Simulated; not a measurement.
**InSb: a listed cell, distorted in several ways**

Aim: see how energy, forces, stress and gap of InSb answer to moves of single atoms, further strains and shifts, distortions that keep the symmetry. Nothing is relaxed unless a step says so.

Program: an electronic-structure code. Level of theory: DFT PBE, scalar-relativistic, plane waves, PAW. These are calculated values, not measurements.

### 1 The starting structure

Symmetry: Pm-3m, No. 221, cubic system. The conventional cell has a = 3.808 Å, b = 3.808 Å, c = 3.808 Å, α = 90.00°, β = 90.00°, γ = 90.00°. Around In (site symmetry m-3m) lie 8 Sb at 3.30 Å. Sb (site symmetry m-3m) is surrounded by 8 In at 3.30 Å.

As a file:

```cif
data_structure
_symmetry_space_group_name_H-M 'P 1'
_symmetry_Int_Tables_number 1
_cell_length_a 3.8077
_cell_length_b 3.8077
_cell_length_c 3.8077
_cell_angle_alpha 90.000
_cell_angle_beta 90.000
_cell_angle_gamma 90.000
_cell_volume 55.20
loop_
_atom_site_label
_atom_site_type_symbol
_atom_site_fract_x
_atom_site_fract_y
_atom_site_fract_z
_atom_site_occupancy
In1 In 0.00000 0.00000 0.00000 1
Sb1 Sb 0.50000 0.50000 0.50000 1
```

The structure comes from the Materials Project (structure only).

### 2 A change within the space group

What differs from the listed cell: strain xx, yy, zz, yz, xz, xy = +3.9, +3.9, +3.9, +0.0, +0.0, +0.0 %.

input.yaml reads:

```yaml
crystal:
  lattice:
    - [3.9566454228, 0.0, 0.0]
    - [0.0, 3.9566454228, 0.0]
    - [0.0, 0.0, 3.9566454228]
  atoms:
    - { symbol: In, position: [0.0, 0.0, 0.0] }
    - { symbol: Sb, position: [0.5, 0.5, 0.5] }
basis:
  ecutwfc: 420
kpoints:
  mp_grid: { grid: [12, 12, 12] }
hamiltonian:
  xc: pbe
scf:
  occupations: { method: gaussian, width: 0.1 }
output:
  forces: true
  stress: true
  eigenvalues: true
```

Command:

```bash
$ dft run input.yaml --threads 1 --pin off --max-ram 1331MiB --backend cpu --events-out ev --progress --plain --runs-dir out
```

Log (excerpt; [...] marks lines left out):

```text
Warning: RAYON_NUM_THREADS=1 ignored (pool sized by the plan → 1); use --threads N
[...]
Pseudopotentials: kind: paw
Pseudopotential: In, paw, valence charge 13, recommended cutoff 420 eV (normal), In.paw
Pseudopotential: Sb, paw, valence charge 15, recommended cutoff 420 eV (normal), Sb.paw
Functional definition: PBE
[...]
Crystal: 2 atoms, lattice volume = 61.941 Å³
Basis set: ecut = 420 eV, 1213 PW (Γ), exchange–correlation on 54×54×54 points (8 copies of the dense FFT grid, shifted against one another)
Bands: 18, of which v1, the nominal top of the filled ones, is band 14 counted from 1 (13 counted from 0)
Symmetry: 48 space group operations
Space group: Pm-3m (ITA 221), of the structure as read, at distance tolerance 4.0e-5 Å
k-points: 84 of 1728
[...]
SCF iter   1: F=—  HF=-12082.037882 eV  |F-HF|=—  |Δ(HF+E_count)|=         —  Δρ=1.46e-3  dr2=2.99e-3  ethr=1.77e-3  ⟨swp⟩=6.7  Hψ=17356  notcnv=0  defer=66
[...]
SCF iter   7: F=-12082.035847 eV  HF=-12082.035847 eV  |F-HF|=3.18e-9  |Δ(HF+E_count)|=   8.19e-8  Δρ=2.36e-6  dr2=4.20e-9  ethr=3.57e-10  ⟨swp⟩=4.4  Hψ=5472  notcnv=0
[...]
SCF converged after 7 iterations
Free energy (F): -12082.035847 eV
[...]
E sigma→0 (E₀):  -12082.032962 eV
Entropy (-TS):   -0.005771 eV (-2.885 meV/atom)
Fermi energy:    8.661136 eV
[...]
--- Forces (eV/Å), atoms counted from 1 ---
  atom   1  In     0.00000000     0.00000000    -0.00000000
  atom   2  Sb     0.00000000    -0.00000000     0.00000000
[...]
--- Stress (GPa, compression-positive) ---
       -4.053202      -0.000000       0.000000
        0.000000      -4.053202       0.000000
        0.000000       0.000000      -4.053202
  P = ⅓ Tr σ = -4.0532 GPa (-40.532 kbar)
--- Band table (eV; the first three rows and the last of 84) ---
  k-point 0: bands = ["-20.2992", "-20.2992", "-20.2919", "-20.2919", "-20.2919", "-5.7458", "-5.7458", "-5.6740", "-5.6740", "-5.6740", "-1.9166", "5.9960", "8.1729", "8.1729", "8.1729", "12.8533", "12.8533", "15.9669", "15.9669", "15.9669", "20.6050", "20.6050"]
[...]
```

Wall time 6.2 s (1 thread of an x86-64 CPU, shared host); peak memory 0.51 GiB.

### 3 A distortion of lower symmetry

Against the listed cell: strain xx, yy, zz, yz, xz, xy = +1.9, +1.9, +0.6, +0.0, +1.0, +0.0 %; atoms moved by 0.15 Å root mean square, at most 0.15 Å.

input.yaml reads:

```yaml
crystal:
  lattice:
    - [3.8782458681, 0.0, 0.03807652]
    - [0.0, 3.8802258471, 0.0]
    - [0.03807652, 0.0, 3.8300790703]
  atoms:
    - { symbol: In, position: [-0.0383999558, 0.0, -0.0087953804] }
    - { symbol: Sb, position: [0.5383999558, 0.5, 0.5087953804] }
basis:
  ecutwfc: 420
kpoints:
  mp_grid: { grid: [10, 10, 10] }
hamiltonian:
  xc: pbe
scf:
  occupations: { method: gaussian, width: 0.1 }
output:
  forces: true
  stress: true
  eigenvalues: true
```

Command:

```bash
$ dft run input.yaml --threads 1 --pin off --max-ram 1331MiB --backend cpu --events-out ev --progress --plain --runs-dir out
```

Log (excerpt; [...] marks lines left out):

```text
Warning: RAYON_NUM_THREADS=1 ignored (pool sized by the plan → 1); use --threads N
[...]
[... 4 set-up lines as earlier in the session ...]
[...]
Crystal: 2 atoms, lattice volume = 57.631 Å³
Basis set: ecut = 420 eV, 1141 PW (Γ), exchange–correlation on 54×54×54 points (8 copies of the dense FFT grid, shifted against one another)
Bands: 18, of which v1, the nominal top of the filled ones, is band 14 counted from 1 (13 counted from 0)
Symmetry: 2 space group operations
Space group: Pm (ITA 6), of the structure as read, at distance tolerance 3.9e-5 Å
k-points: 312 of 1000 (time reversal used)
[...]
SCF iter   1: F=—  HF=-12082.077447 eV  |F-HF|=—  |Δ(HF+E_count)|=         —  Δρ=1.67e-3  dr2=3.66e-3  ethr=1.77e-3  ⟨swp⟩=6.1  Hψ=63019  notcnv=0  defer=263
[...]
SCF iter   6: F=-12082.075175 eV  HF=-12082.075175 eV  |F-HF|=4.47e-8  |Δ(HF+E_count)|=   1.39e-7  Δρ=1.18e-5  dr2=6.80e-8  ethr=3.57e-10  ⟨swp⟩=9.5  Hψ=38679  notcnv=0
[...]
SCF converged after 6 iterations
Free energy (F): -12082.075175 eV
[...]
E sigma→0 (E₀):  -12082.072450 eV
Entropy (-TS):   -0.005449 eV (-2.725 meV/atom)
Fermi energy:    9.651738 eV
[...]
--- Forces (eV/Å), atoms counted from 1 ---
  atom   1  In     0.24900707     0.00000000     0.04374516
  atom   2  Sb    -0.24900948     0.00000000    -0.04374397
[...]
--- Stress (GPa, compression-positive) ---
       -1.645258       0.000000      -0.058750
        0.000000      -0.760724       0.000000
       -0.058750       0.000000      -0.882839
  P = ⅓ Tr σ = -1.0963 GPa (-10.963 kbar)
--- Band table (eV; the first three rows and the last of 312) ---
  k-point 0: bands = ["-19.3517", "-19.3476", "-19.3403", "-19.3398", "-19.3375", "-4.8448", "-4.8385", "-4.7537", "-4.7518", "-4.7502", "-1.4273", "7.3104", "8.9422", "9.1065", "9.2270", "13.4228", "13.8001", "17.5643", "17.5980", "18.0089", "21.6258", "21.7339"]
[...]
```

Run time: 32 s. Hardware: 1 thread of an x86-64 CPU, shared host; peak memory 0.83 GiB.

Sizes of the forces (eV/Å): In1 0.25, Sb2 0.25.

### 4 A single atom displaced

What differs from the listed cell: atom 1 (In) moved by 0.09 Å.

input.yaml reads:

```yaml
crystal:
  lattice:
    - [3.807652, 0.0, 0.0]
    - [0.0, 3.807652, 0.0]
    - [0.0, 0.0, 3.807652]
  atoms:
    - { symbol: In, position: [0.0010321321, 0.0230877192, 0.0049636889] }
    - { symbol: Sb, position: [0.5, 0.5, 0.5] }
basis:
  ecutwfc: 420
kpoints:
  mp_grid: { grid: [10, 10, 10] }
hamiltonian:
  xc: pbe
scf:
  occupations: { method: gaussian, width: 0.1 }
output:
  forces: true
  stress: true
  eigenvalues: true
```

Command:

```bash
$ dft run input.yaml --threads 1 --pin off --max-ram 1331MiB --backend cpu --events-out ev --progress --plain --runs-dir out
```

Log (excerpt; [...] marks lines left out):

```text
Warning: RAYON_NUM_THREADS=1 ignored (pool sized by the plan → 1); use --threads N
[...]
[... 4 set-up lines as earlier in the session ...]
[...]
Crystal: 2 atoms, lattice volume = 55.204 Å³
Basis set: ecut = 420 eV, 1045 PW (Γ), exchange–correlation on 54×54×54 points (8 copies of the dense FFT grid, shifted against one another)
Bands: 18, of which v1, the nominal top of the filled ones, is band 14 counted from 1 (13 counted from 0)
Symmetry: 1 space group operations
Space group: P1 (ITA 1), of the structure as read, at distance tolerance 3.8e-5 Å
k-points: 504 of 1000 (time reversal used)
[...]
SCF iter   1: F=—  HF=-12082.129996 eV  |F-HF|=—  |Δ(HF+E_count)|=         —  Δρ=1.64e-3  dr2=3.37e-3  ethr=1.77e-3  ⟨swp⟩=6.3  Hψ=101705  notcnv=0  defer=311
[...]
SCF iter   6: F=-12082.127683 eV  HF=-12082.127683 eV  |F-HF|=3.57e-8  |Δ(HF+E_count)|=   1.60e-7  Δρ=9.42e-6  dr2=4.88e-8  ethr=3.57e-10  ⟨swp⟩=10.2  Hψ=62765  notcnv=0
[...]
SCF converged after 6 iterations
Free energy (F): -12082.127683 eV
[...]
E sigma→0 (E₀):  -12082.125564 eV
Entropy (-TS):   -0.004239 eV (-2.119 meV/atom)
Fermi energy:    10.272185 eV
[...]
--- Forces (eV/Å), atoms counted from 1 ---
  atom   1  In    -0.00501479    -0.10796950    -0.02407995
  atom   2  Sb     0.00501468     0.10796567     0.02407924
[...]
--- Stress (GPa, compression-positive) ---
       -0.130146       0.007082       0.001559
        0.007082      -0.244327       0.034023
        0.001559       0.034023      -0.135307
  P = ⅓ Tr σ = -0.1699 GPa (-1.699 kbar)
--- Band table (eV; the first three rows and the last of 504) ---
  k-point 0: bands = ["-18.7584", "-18.7583", "-18.7449", "-18.7448", "-18.7448", "-4.2412", "-4.2408", "-4.1365", "-4.1363", "-4.1360", "-1.0356", "8.0978", "9.6468", "9.6476", "9.6669", "14.3591", "14.3899", "18.5027", "18.5044", "18.5407", "22.5863", "22.5873"]
[...]
```

Wall time 61 s (1 thread of an x86-64 CPU, shared host); peak memory 1 GiB.

### 5 A distortion that keeps the symmetry

What differs from the listed cell: strain xx, yy, zz, yz, xz, xy = +1.2, +1.2, +1.2, +0.0, +0.0, +0.0 %.

input.yaml reads:

```yaml
crystal:
  lattice:
    - [3.8552095735, 0.0, 0.0]
    - [0.0, 3.8552095735, 0.0]
    - [0.0, 0.0, 3.8552095735]
  atoms:
    - { symbol: In, position: [0.0, 0.0, 0.0] }
    - { symbol: Sb, position: [0.5, 0.5, 0.5] }
basis:
  ecutwfc: 420
kpoints:
  mp_grid: { grid: [12, 12, 12] }
hamiltonian:
  xc: pbe
scf:
  occupations: { method: gaussian, width: 0.1 }
output:
  forces: true
  stress: true
  eigenvalues: true
```

Command:

```bash
$ dft run input.yaml --threads 1 --pin off --max-ram 1331MiB --backend cpu --events-out ev --progress --plain --runs-dir out
```

Log (excerpt; [...] marks lines left out):

```text
Warning: RAYON_NUM_THREADS=1 ignored (pool sized by the plan → 1); use --threads N
[...]
[... 4 set-up lines as earlier in the session ...]
[...]
Crystal: 2 atoms, lattice volume = 57.299 Å³
Basis set: ecut = 420 eV, 1141 PW (Γ), exchange–correlation on 54×54×54 points (8 copies of the dense FFT grid, shifted against one another)
Bands: 18, of which v1, the nominal top of the filled ones, is band 14 counted from 1 (13 counted from 0)
[... 1 set-up line as earlier in the session ...]
Space group: Pm-3m (ITA 221), of the structure as read, at distance tolerance 3.9e-5 Å
k-points: 84 of 1728
[...]
SCF iter   1: F=—  HF=-12082.124074 eV  |F-HF|=—  |Δ(HF+E_count)|=         —  Δρ=1.49e-3  dr2=2.88e-3  ethr=1.77e-3  ⟨swp⟩=6.5  Hψ=17222  notcnv=0  defer=53
[...]
SCF iter   7: F=-12082.121913 eV  HF=-12082.121913 eV  |F-HF|=2.94e-9  |Δ(HF+E_count)|=   4.06e-8  Δρ=2.13e-6  dr2=3.46e-9  ethr=3.57e-10  ⟨swp⟩=4.0  Hψ=5303  notcnv=0
[...]
SCF converged after 7 iterations
Free energy (F): -12082.121913 eV
[...]
E sigma→0 (E₀):  -12082.119058 eV
Entropy (-TS):   -0.005709 eV (-2.855 meV/atom)
Fermi energy:    9.715815 eV
[...]
--- Forces (eV/Å), atoms counted from 1 ---
  atom   1  In    -0.00000000     0.00000000     0.00000000
  atom   2  Sb     0.00000000    -0.00000000    -0.00000000
[...]
--- Stress (GPa, compression-positive) ---
       -1.688773      -0.000000       0.000000
       -0.000000      -1.688773       0.000000
        0.000000       0.000000      -1.688773
  P = ⅓ Tr σ = -1.6888 GPa (-16.888 kbar)
--- Band table (eV; the first three rows and the last of 84) ---
  k-point 0: bands = ["-19.2785", "-19.2785", "-19.2674", "-19.2674", "-19.2674", "-4.7333", "-4.7333", "-4.6404", "-4.6404", "-4.6404", "-1.3252", "7.3865", "9.1557", "9.1557", "9.1557", "13.8743", "13.8743", "17.6465", "17.6465", "17.6465", "21.9947", "21.9947"]
[...]
```

Wall time 6.7 s (1 thread of an x86-64 CPU, shared host); peak memory 0.51 GiB.

### 6 A distortion that keeps the symmetry

What differs from the listed cell: strain xx, yy, zz, yz, xz, xy = +3.2, +3.2, +3.2, +0.0, +0.0, +0.0 %.

input.yaml, as its differences from that of step 5:

```diff
@@ -2,5 +2,5 @@
   lattice:
-    - [3.8552095735, 0.0, 0.0]
-    - [0.0, 3.8552095735, 0.0]
-    - [0.0, 0.0, 3.8552095735]
+    - [3.9293064814, 0.0, 0.0]
+    - [0.0, 3.9293064814, 0.0]
+    - [0.0, 0.0, 3.9293064814]
   atoms:
```

Command:

```bash
$ dft run input.yaml --threads 1 --pin off --max-ram 1331MiB --backend cpu --events-out ev --progress --plain --runs-dir out
```

Log (excerpt; [...] marks lines left out):

```text
Warning: RAYON_NUM_THREADS=1 ignored (pool sized by the plan → 1); use --threads N
[...]
[... 4 set-up lines as earlier in the session ...]
[...]
Crystal: 2 atoms, lattice volume = 60.666 Å³
Basis set: ecut = 420 eV, 1213 PW (Γ), exchange–correlation on 54×54×54 points (8 copies of the dense FFT grid, shifted against one another)
Bands: 18, of which v1, the nominal top of the filled ones, is band 14 counted from 1 (13 counted from 0)
[... 2 set-up lines as earlier in the session ...]
k-points: 84 of 1728
[...]
SCF iter   1: F=—  HF=-12082.068115 eV  |F-HF|=—  |Δ(HF+E_count)|=         —  Δρ=1.49e-3  dr2=3.07e-3  ethr=1.77e-3  ⟨swp⟩=6.6  Hψ=17302  notcnv=0  defer=62
[...]
SCF iter   7: F=-12082.066013 eV  HF=-12082.066013 eV  |F-HF|=3.03e-9  |Δ(HF+E_count)|=   6.83e-8  Δρ=2.28e-6  dr2=3.92e-9  ethr=3.57e-10  ⟨swp⟩=4.3  Hψ=5432  notcnv=0
[...]
SCF converged after 7 iterations
Free energy (F): -12082.066013 eV
[...]
E sigma→0 (E₀):  -12082.063120 eV
Entropy (-TS):   -0.005787 eV (-2.893 meV/atom)
Fermi energy:    8.935309 eV
[...]
--- Forces (eV/Å), atoms counted from 1 ---
  atom   1  In     0.00000000     0.00000000    -0.00000000
  atom   2  Sb     0.00000000    -0.00000000    -0.00000000
[...]
--- Stress (GPa, compression-positive) ---
       -3.516867       0.000000       0.000000
        0.000000      -3.516867       0.000000
        0.000000       0.000000      -3.516867
  P = ⅓ Tr σ = -3.5169 GPa (-35.169 kbar)
--- Band table (eV; the first three rows and the last of 84) ---
  k-point 0: bands = ["-20.0334", "-20.0334", "-20.0252", "-20.0252", "-20.0252", "-5.4814", "-5.4814", "-5.4044", "-5.4044", "-5.4044", "-1.7614", "6.3550", "8.4284", "8.4284", "8.4284", "13.1179", "13.1179", "16.4025", "16.4025", "16.4025", "21.0087", "21.0087"]
[...]
```

Wall time 7.5 s (1 thread of an x86-64 CPU, shared host); peak memory 0.49 GiB.

### 7 Summary of results

```
step                                  case  energy (meV/atom)  pressure (GPa)  largest force (eV/Å)  gap on the mesh (eV)
   2       a change within the space group               +0.0            -4.1                  0.00                  0.00
   3        a distortion of lower symmetry             -19.7*            -1.1                  0.25                  0.00
   4               a single atom displaced             -46.3*            -0.2                  0.11                  0.00
   5  a distortion that keeps the symmetry              -43.0            -1.7                  0.00                  0.00
   6  a distortion that keeps the symmetry              -15.1            -3.5                  0.00                  0.00
```

Energies are counted from step 2, with the smearing taken to zero; a star marks another k mesh, which can shift energies by itself, so starred rows don't rank against the others. A gap of 0.00 means none on the mesh at this level.

Among the distorted cells of the listed formula and level the largest force, 0.25 eV/Å, comes in step 3, shared by 2 atoms. The pressure is -0.2 GPa in the smallest cell and -4.1 GPa in the largest; between them shape and moved atoms count too. The distorted cells of the listed formula and level show no gap on the mesh. The runs treat Sb without spin-orbit coupling.
